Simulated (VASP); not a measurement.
Input of a VASP 6.6.1 run:

File run.py:

```python
from ase.calculators.vasp import Vasp
from ase.dft.bandgap import bandgap
from ase.io import read

atoms = read('Mo2N.xyz')
calc = Vasp(
    directory='calc',
    xc='pbesol',
    pp='PBE',
    setups='minimal',
    prec='Accurate',
    encut=500,
    ediff=1e-06,
    ismear=0,
    sigma=0.02,
    lreal=False,
    lasph=True,
    nelm=100,
    algo='Normal',
    isif=2,
    lwave=False,
    lcharg=True,
    lelf=True,
    lvhar=True,
    kpts=[11, 11, 11],
    gamma=True,
    nbands=16,
)
atoms.calc = calc

print('energy (eV):', atoms.get_potential_energy())
print('free energy (eV):', atoms.get_potential_energy(force_consistent=True))
print('forces (eV/A):')
print(atoms.get_forces())
print('stress (eV/A^3, Voigt):', atoms.get_stress())
print('Fermi level (eV):', calc.get_fermi_level())
gap, top, bottom = bandgap(calc)
print('band gap (eV):', gap, 'from (spin, k, band)', top, 'to', bottom)
```

File Mo2N.xyz:

```xyz
3
Lattice="1.4407811828 0.8318354037 5.0020960731 -1.4407811828 0.8318354037 5.0020960731 0.0000000000 -1.6636708075 5.0020960731" Properties=species:S:1:pos:R:3 pbc="T T T"
Mo     0.0000000000     -0.0000000001     11.3613886644
Mo     0.0000000000      0.0000000000      3.6448995549
N      0.0000000000      0.0000000000      0.0000000000
```

Potentials or basis: VASP PAW PBE potentials, release 64 (Mo, N).

Run with:

```sh
$ python run.py
```

**Question.** What does it give for the largest force?

**Answer.** 0.046 eV/Å.

**Question.** What does it give for the band gap on the k mesh?

**Answer.** None (metal or under the smearing width).

**Question.** What does it give for the pressure?

**Answer.** -6.9 GPa.

Stress tensor (GPa, compression positive):
```
 -5.26   0.00   0.00
  0.00  -5.26   0.00
  0.00   0.00 -10.04
```

Caveat: the PAW data sets were made with another functional, which shifts forces and pressure a little.

Timing: the PBEsol single point behind this (3 atoms in its input) took 2.4 min of wall time on one MPI rank of Intel Xeon 6975P-C (Granite Rapids). The host was shared with other jobs.
